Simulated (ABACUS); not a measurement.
# InAs (P6_3mc) in ABACUS: equation of state

Aim: energy against volume of InAs in PBEsol, for its equilibrium volume and stiffness.

Everything below comes from runs of ABACUS 3.10.1. Logs are shortened: lines on timing, memory, paths and dates and some standing lists are left out, and cuts for length are marked.

## (1) The crystal as given

It takes space group P6_3mc (No. 186, hexagonal). Conventional cell: a = 4.311 Å, b = 4.311 Å, c = 7.089 Å, α = 90.00°, β = 90.00°, γ = 120.00°. Around In (site symmetry 3m) lie 4 As at 2.64 to 2.65 Å. Around As (site symmetry 3m) lie 4 In at 2.64 to 2.65 Å.

Measurements of this composition are mostly on another form, of space group No. 216.

## (2) Equation of state, PBEsol, 26.82 Å³/atom (volume scaled by 0.94)

The input, INPUT:

```
INPUT_PARAMETERS
suffix              InAs
calculation         scf
basis_type          pw
pseudo_dir          ./
symmetry            1
dft_functional      pbesol
ecutwfc             84
pseudo_rcut         7
nspin               1
nbands              34
ks_solver           dav
smearing_method     fd
smearing_sigma      0.00367493
scf_thr             1e-08
scf_nmax            100
mixing_type         broyden
mixing_beta         0.7
cal_force           1
cal_stress          1
kpar                4
```

The input, STRU:

```
ATOMIC_SPECIES
In 114.8180 In.upf
As 74.9216 As.upf

LATTICE_CONSTANT
1.8897261246

LATTICE_VECTORS
4.2233872557 0.0000000000 0.0000000000
-2.1116936279 3.6575606535 0.0000000000
0.0000000000 0.0000000000 6.9440758818

ATOMIC_POSITIONS
Direct

In
0.0
2
0.3333333333 0.6666666667 0.0005881400 1 1 1
0.6666666667 0.3333333333 0.5005881400 1 1 1

As
0.0
2
0.3333333333 0.6666666667 0.3749118600 1 1 1
0.6666666667 0.3333333333 0.8749118600 1 1 1
```

The input, KPT:

```
K_POINTS
0
Gamma
7 7 4 0 0 0
```

Potentials or basis: PseudoDojo NC SR 0.4.1 PBEsol standard, plane waves.

The run is started by

```console
> OMP_NUM_THREADS=1 mpirun -np 4 abacus > log
```

running log:

```text
ABACUS v3.10.1

               Atomic-orbital Based Ab-initio Computation at UStc

 ------------------------------------------------------------------------------------

 READING GENERAL INFORMATION
                           global_out_dir = OUT.InAs/
                           global_in_card = INPUT
                               pseudo_dir = ./
                              orbital_dir =
                                    DSIZE = 4
                                    GSIZE = 1

 READING UNITCELL INFORMATION
                                    ntype = 2
                  lattice constant (Bohr) = 1.88973
              lattice constant (Angstrom) = 1

 READING ATOM TYPE 1
                               atom label = In
                      L=0, number of zeta = 1
                      L=1, number of zeta = 1
                      L=2, number of zeta = 1
             number of atom for this type = 2

 READING ATOM TYPE 2
                               atom label = As
                      L=0, number of zeta = 1
                      L=1, number of zeta = 1
                      L=2, number of zeta = 1
             number of atom for this type = 2

                        TOTAL ATOM NUMBER = 4
DIRECT COORDINATES
    atom                   x                   y                   z     mag                  vx                  vy                  vz
taud_In1            0.3333333333        0.6666666667        0.0005881400  0.0000        0.0000000000        0.0000000000        0.0000000000
taud_In2            0.6666666667        0.3333333333        0.5005881400  0.0000        0.0000000000        0.0000000000        0.0000000000
taud_As1            0.3333333333        0.6666666667        0.3749118600  0.0000        0.0000000000        0.0000000000        0.0000000000
taud_As2            0.6666666667        0.3333333333        0.8749118600  0.0000        0.0000000000        0.0000000000        0.0000000000

                          Volume (Bohr^3) = 723.875
                             Volume (A^3) = 107.267

 Lattice vectors: (Cartesian coordinate: in unit of a_0)
             +4.22339                  +0                  +0
             -2.11169            +3.65756                  +0
                   +0                  +0            +6.94408
 Reciprocal vectors: (Cartesian coordinate: in unit of 2 pi/a_0)
            +0.236777           +0.136703                  -0
                   -0           +0.273406                  -0
                   +0                  -0           +0.144008
 The esolver type has been set to : ksdft_pw

                PAO radial cut off (Bohr) = 7

 Read in pseudopotential file is In.upf
                     pseudopotential type = NC
          exchange-correlation functional = PBESOL
                 nonlocal core correction = 1
                        valence electrons = 13
                                     lmax = 2
                           number of zeta = 3
                     number of projectors = 6
                           L of projector = 0
[... 5 lines left out ...]
                PAO radial cut off (Bohr) = 7

 Read in pseudopotential file is As.upf
                     pseudopotential type = NC
          exchange-correlation functional = PBESOL
                 nonlocal core correction = 1
                        valence electrons = 15
                                     lmax = 2
                           number of zeta = 3
                     number of projectors = 6
                           L of projector = 0
                           L of projector = 0
                           L of projector = 1
                           L of projector = 1
                           L of projector = 2
                           L of projector = 2
     initial pseudo atomic orbital number = 36

 SETUP THE ELECTRONS NUMBER
            electron number of element In = 13
      total electron number of element In = 26
            electron number of element As = 15
      total electron number of element As = 30
            AUTOSET number of electrons:  = 56
                           occupied bands = 28
                                   NBANDS = 34
                                   NLOCAL = 36

%%%%%%%%%%%%%%%%%%%%%%%%%%%%%%%%%%%%%%%%%%%%%%%%%%%%%%%%%%%%%%%%%%%%%%%%%%%%%%%%%%%%%%%%%%%%%%%%%%%%%%%%%%
 Warning: the number of valence electrons in pseudopotential > 3 for In: [Kr] 4d10 5s2 5p1
 Warning: the number of valence electrons in pseudopotential > 5 for As: [Ar] 3d10 4s2 4p3
 Pseudopotentials with additional electrons can yield (more) accurate outcomes, but may be less efficient.
 If you're confident that your chosen pseudopotential is appropriate, you can safely ignore this warning.
%%%%%%%%%%%%%%%%%%%%%%%%%%%%%%%%%%%%%%%%%%%%%%%%%%%%%%%%%%%%%%%%%%%%%%%%%%%%%%%%%%%%%%%%%%%%%%%%%%%%%%%%%%

 SETUP THE PLANE WAVE BASIS
 energy cutoff for charge/potential (unit:Ry) = 336
            fft grid for charge/potential = [ 48, 48, 80 ]
                        fft grid division = [ 1, 1, 1 ]
        big fft grid for charge/potential = [ 48, 48, 80 ]
                                     nbxx = 184320
                                     nrxx = 184320

 SETUP PLANE WAVES FOR CHARGE/POTENTIAL
                    number of plane waves = 75371
                         number of sticks = 1483

 PARALLEL PW FOR CHARGE/POTENTIAL
     PROC   COLUMNS(POT)             PW
        1           1483          75371
 --------------- sum -------------------
        1           1483          75371
                            number of |g| = 3345
                                  max |g| = 30.3914
                                  min |g| = 0

----------- Double Check Mixing Parameters Begin ------------
mixing_type: broyden
mixing_beta: 0.7
mixing_gg0: 1
mixing_gg0_min: 0.1
mixing_ndim: 8
----------- Double Check Mixing Parameters End ------------

 LATTICE VECTORS: (CARTESIAN COORDINATE: IN UNIT OF A0)
             +4.22339                  +0                  +0
             -2.11169            +3.65756                  +0
[... 21 lines left out ...]
              PURE POINT GROUP OPERATIONS = 6
                   SPACE GROUP OPERATIONS = 12
                                       C2 = 0
                                       C3 = 2
                                       C4 = 0
                                       C6 = 0
                                       S1 = 3
                                       S3 = 0
                                       S4 = 0
                                       S6 = 0
                              POINT GROUP = C_3v
                                       C2 = 1
                                       C3 = 2
                                       C4 = 0
                                       C6 = 2
                                       S1 = 6
                                       S3 = 0
                                       S4 = 0
                                       S6 = 0
               POINT GROUP IN SPACE GROUP = C_6v

 SETUP K-POINTS
                                    nspin = 1
                   Input type of k points = Monkhorst-Pack(Gamma)
                                   nkstot = 196
                       right hand lattice = 1
(for reciprocal lattice: )
                             BRAVAIS TYPE = 4
                     BRAVAIS LATTICE NAME = 04. Hexagonal cell
                                    ibrav = 4
                       right hand lattice = 1
(for k-lattice: )
                             BRAVAIS TYPE = 4
                     BRAVAIS LATTICE NAME = 04. Hexagonal cell
                                    ibrav = 4
                       right hand lattice = 1
                        ROTATION MATRICES = 24
                               nkstot_ibz = 24
K-POINTS REDUCTION ACCORDING TO SYMMETRY
     IBZ    DIRECT_X    DIRECT_Y    DIRECT_Z  WEIGHT  ibz2bz
       1  0.00000000  0.00000000  0.00000000  0.0051       0
       2 -0.14285714  0.14285714  0.00000000  0.0306       1
       3 -0.28571429  0.28571429  0.00000000  0.0306       2
       4 -0.42857143  0.42857143  0.00000000  0.0306       3
       5 -0.14285714  0.28571429  0.00000000  0.0306       8
       6 -0.28571429  0.42857143  0.00000000  0.0612       9
[... 16 lines left out ...]
      23  0.42857143  0.42857143  0.50000000  0.0306     108
      24  0.42857143  0.28571429  0.50000000  0.0306     114

                               nkstot now = 24
[... K-POINTS DIRECT COORDINATES: 24 rows ...]

           k-point number in this process = 6
       minimum distributed K point number = 6
[... stars of the k points ...]

[... K-POINTS CARTESIAN COORDINATES: 6 rows ...]

[... K-POINTS DIRECT COORDINATES: 6 rows ...]

 SETUP PLANE WAVES FOR WAVE FUNCTIONS
     energy cutoff for wavefunc (unit:Ry) = 84
              fft grid for wave functions = [ 48, 48, 80 ]
                    number of plane waves = 10611
                         number of sticks = 397

 PARALLEL PW FOR WAVE FUNCTIONS
     PROC   COLUMNS(POT)             PW
        1            397          10611
 --------------- sum -------------------
        1            397          10611

 SETUP NONLOCAL PSEUDOPOTENTIALS IN PLANE WAVE BASIS
 In non-local projectors:
 projector 1 L=0
 projector 2 L=0
 projector 3 L=1
 projector 4 L=1
 projector 5 L=2
 projector 6 L=2
 As non-local projectors:
 projector 1 L=0
 projector 2 L=0
 projector 3 L=1
 projector 4 L=1
 projector 5 L=2
 projector 6 L=2
      TOTAL NUMBER OF NONLOCAL PROJECTORS = 72

 Init Non-Local PseudoPotential table :
 Init Non-Local-Pseudopotential done.

                                     npwx = 9453

 Make real space PAO into reciprocal space.
       max mesh points in Pseudopotential = 701
     dq(describe PAO in reciprocal space) = 0.01
                                    max q = 1104

 number of pseudo atomic orbitals for In is 3
WARNING: norm of atomic wavefunction # 2 of atomic type In is 0.999327, renormalized
WARNING: norm of atomic wavefunction # 3 of atomic type In is 0.979853, renormalized

 number of pseudo atomic orbitals for As is 3
WARNING: norm of atomic wavefunction # 2 of atomic type As is 0.99998, renormalized
WARNING: norm of atomic wavefunction # 3 of atomic type As is 0.998504, renormalized

 -------------------------------------------
 SELF-CONSISTENT
 -------------------------------------------
                                 init_chg = atomic

 PW ALGORITHM --------------- ION=   1  ELEC=   1--------------------------------

 Notice: Threshold on eigenvalues was too large.
 hsover_error=0.56 > DRHO=0.149013
 Origin diag ethr = 0.01
 New diag ethr = 0.000266095

 Density error is 0.14994818841
                          Error Threshold = 0.000266095329113
----------------------------------------------------------
     Energy           Rydberg                 eV
----------------------------------------------------------
 E_KohnSham     -688.9383888915      -9373.4876598646
 E_Harris       -687.6464868163      -9355.9104303836
 E_Fermi        0.5923100552         8.0587917341
----------------------------------------------------------
[... 63 lines left out ...]
 Density error is 5.86108797636e-09
                          Error Threshold = 9.63637405282e-11
----------------------------------------------------------
     Energy           Rydberg                 eV
----------------------------------------------------------
 E_KohnSham     -688.9733589751      -9373.9634522607
 E_KS(sigma->0) -688.9733154610      -9373.9628602208
 E_Harris       -688.9729142197      -9373.9574010530
 E_band         -44.0557675103       -599.4094679037
 E_one_elec     -348.8147942176      -4745.8687480570
 E_Hartree      207.4690881196       2822.7617572908
 E_xc           -173.4846364401      -2360.3795710431
 E_Ewald        -374.1429294088      -5090.4757063715
 E_entropy(-TS) -0.0000870282        -0.0011840799
 E_descf        0.0000000000         0.0000000000
 E_exx          0.0000000000         0.0000000000
 E_Fermi        0.6219676125         8.4623035009
----------------------------------------------------------

 charge density convergence is achieved
 final etot is -9373.9634523 eV
 EFERMI = 8.4623035009 eV

 STATE ENERGY(eV) AND OCCUPATIONS    NSPIN == 1
 1/6 kpoint (Cartesian) = 0.0000 0.0000 0.0000 (9453 pws)
       1       -26.7198      0.0102041
       2       -26.7197      0.0102041
       3       -26.7168      0.0102041
       4       -26.7168      0.0102041
       5       -26.7168      0.0102041
       6       -26.7168      0.0102041
[... 206 lines left out ...]
      33        13.2362    4.19472e-43
      34        14.8054    9.83505e-57

------------------------------------------------------------------------------------------
 TOTAL-FORCE (eV/Angstrom)
------------------------------------------------------------------------------------------
                       In1         0.0000000000         0.0000000000         0.0178593332
                       In2         0.0000000000         0.0000000000         0.0178593332
                       As1         0.0000000000         0.0000000000        -0.0178593332
                       As2         0.0000000000         0.0000000000        -0.0178593332
------------------------------------------------------------------------------------------

----------------------------------------------------------------
 TOTAL-STRESS (KBAR)
----------------------------------------------------------------
        32.6777161349         0.0000000004         0.0000000000
         0.0000000004        32.6777161341         0.0000000000
         0.0000000000         0.0000000000        31.7744735955
----------------------------------------------------------------
 TOTAL-PRESSURE: 32.376635 KBAR

 --------------------------------------------
 !FINAL_ETOT_IS -9373.9634522607357212 eV
 --------------------------------------------
```

Run time: 16 s. Hardware: 4 MPI ranks of AMD EPYC 9R45 (Zen 5), shared host; peak memory 0.8 GiB.

Results:

| Item | Value |
| --- | --- |
| Free energy | -9373.9635 eV |
| Pressure | 3.2 GPa |
| Largest force | 0.018 eV/Å |
| Band gap on the k mesh | none (metal or under the smearing width) |

## (3) Equation of state, PBEsol, 27.39 Å³/atom (volume scaled by 0.96)

INPUT is that of step 2.

Changes to STRU since step 2:

```diff
@@ -8,5 +8,5 @@
 LATTICE_VECTORS
-4.2233872557 0.0000000000 0.0000000000
--2.1116936279 3.6575606535 0.0000000000
-0.0000000000 0.0000000000 6.9440758818
+4.2531303995 0.0000000000 0.0000000000
+-2.1265651998 3.6833189715 0.0000000000
+0.0000000000 0.0000000000 6.9929794359
```

KPT is that of step 2.

Potentials or basis: PseudoDojo NC SR 0.4.1 PBEsol standard, plane waves.

The run is started by

```console
> OMP_NUM_THREADS=1 mpirun -np 4 abacus > log
```

It took 16 s on 4 MPI ranks of AMD EPYC 9R45 (Zen 5), shared host; peak memory 0.8 GiB.

The run converged. Its results:

* Free energy: -9373.9995 eV
* Pressure: 1.8 GPa
* Largest force: 0.012 eV/Å
* Band gap on the k mesh: none (metal or under the smearing width)

## (4) Equation of state, PBEsol, 27.96 Å³/atom (volume scaled by 0.98)

INPUT is that of step 3.

Changes to STRU since step 3:

```diff
@@ -8,5 +8,5 @@
 LATTICE_VECTORS
-4.2531303995 0.0000000000 0.0000000000
--2.1265651998 3.6833189715 0.0000000000
-0.0000000000 0.0000000000 6.9929794359
+4.2824632602 0.0000000000 0.0000000000
+-2.1412316301 3.7087219741 0.0000000000
+0.0000000000 0.0000000000 7.0412084043
```

KPT is that of step 3.

The run is started by

```console
> OMP_NUM_THREADS=1 mpirun -np 4 abacus > log
```

Run time: 16 s. Hardware: 4 MPI ranks of AMD EPYC 9R45 (Zen 5), shared host; peak memory 0.84 GiB.

It converged, with:

| Property | Result |
| --- | --- |
| Free energy | -9374.0165 eV |
| Pressure | 0.6 GPa |
| Largest force | 0.006 eV/Å |
| Band gap on the k mesh | none (metal or under the smearing width) |

(Continued in part 2 of 2.)
